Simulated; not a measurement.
The system is As2Ru (Anduoite).

```
Ru As
1.0
     5.42790    0.00000    0.00000
     0.00000    6.18340    0.00000
     0.00000    0.00000    2.96850
Ru As
2 4
Direct
  0.50000 0.50000 0.50000
  0.00000 0.00000 0.00000
  0.33000 0.86660 0.50000
  0.67000 0.13340 0.50000
  0.83000 0.63340 0.00000
  0.17000 0.36660 0.00000
```

Base run:

* Program: an electronic-structure code
* Functional: r2SCAN
* Potentials or basis: built-in PAW
* Cutoff: 500 eV
* Density cutoff: 2000 eV
* k mesh: 5 × 5 × 9
* Occupations: fermi-dirac, width 0.05 eV
* Spin: no spin polarisation

Its results: band gap on the k mesh 0.71 eV, indirect (least direct gap 1.02 eV); pressure 2.3 GPa; largest force 0.016 eV/Å.

Problem. The run is repeated on the same cell with these changes: functional from r2SCAN to LDA; cutoff from 500 eV to 420 eV; density cutoff from 2000 eV to 1680 eV. What comes out?

Solution. Band gap on the k mesh 0.53 eV, indirect (least direct gap 0.84 eV); pressure -3.9 GPa; largest force 0.207 eV/Å.

r2SCAN gives the wider gap, since meta-GGAs in the generalised Kohn-Sham scheme recover part of the derivative discontinuity.

Caveats: the k mesh misses the band edges, so the gap on the mesh is wider than the one along the path; the PAW data sets come from PBE, with cores solved anew for the run's functional, which leaves a small shift of forces and pressure.

Not every run made on this cell is shown here.

Wall time of the runs with 6 atoms in the input: LDA band structure, 25 s; r2SCAN band structure, 37 s. They ran on 2 threads of Intel Xeon Platinum 8259CL (Skylake/Cascade Lake). Launch command: `dft run input.yaml --threads 2 --pin off --max-ram 5632MiB --backend cpu --events-out ev --progress --plain --runs-dir out`. Each time covers all that its run computed. The hosts were shared with other jobs. The program was a development build.
